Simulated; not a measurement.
Cell and atoms are relaxed with the symmetry kept. Start:

```xyz
10
Lattice="6.2219 -1.5421 0.0093 6.2219 1.5421 0.0093 -1.4035 0.0000 5.7110" Properties=species:S:1:pos:R:3 pbc="T T T"
Ga    0.0048    0.0000    4.5404
Ga   11.0356    0.0000    1.1891
Ga    7.7530    0.0000    1.8056
Ga    3.2874    0.0000    3.9239
O     1.8809    0.0000    0.6267
O     9.1595    0.0000    5.1028
O     1.3695    0.0000    3.2268
O     9.6709    0.0000    2.5027
O     5.8119    0.0000    1.4744
O     5.2285    0.0000    4.2551
```

Level of theory: DFT PBE, scalar-relativistic, plane waves, PAW.

Plane waves to 420 eV, a k mesh through Γ of 10×10×6 on the computed 10-atom cell and Gaussian smearing (0.02 eV); no spin polarisation.

**Question.** What does it relax to?

**Answer.** The volume stays the same within 0.01 Å³/atom to 10.97 Å³/atom, and the energy changes by under 0.1 meV/atom. Final structure:
```
Ga O
1.0
     6.22743   -1.54176    0.01149
     6.22743    1.54176    0.01149
    -1.40272    0.00000    5.70769
Ga O
4 6
Direct
  0.08991 0.08991 0.79472
  0.91009 0.91009 0.20528
  0.65850 0.65850 0.31420
  0.34150 0.34150 0.68580
  0.16349 0.16349 0.10921
  0.83651 0.83651 0.89079
  0.17370 0.17370 0.56436
  0.82630 0.82630 0.43564
  0.49602 0.49602 0.25668
  0.50398 0.50398 0.74332
```

Course of the relaxation (steps run on the plane waves of an earlier cell, and the basis is chosen afresh near the end, so energy and pressure can step there; trial steps that raised the energy were taken back; energies are free energies):

```csv
step,largest force component (eV/Å),P (GPa),V (Å³/atom)
1,0.013,0.03,10.96
2,0.008,0.02,10.96
3,0.004,-0.01,10.97
4,0.004,0.00,10.97
5,0.003,0.00,10.97
6,0.003,0.00,10.97
```

Time and hardware: a run of the PBE cell relaxation behind this (10 atoms in its input) needed 2.2 min of wall time on 2 threads of Arm Neoverse V2, with a peak memory of 0.92 GiB. Launch command: `dft run input.yaml --threads 2 --pin off --max-ram 5120MiB --backend cpu --events-out ev --progress --plain --runs-dir out`. The host was shared with other jobs. The program was a development build.
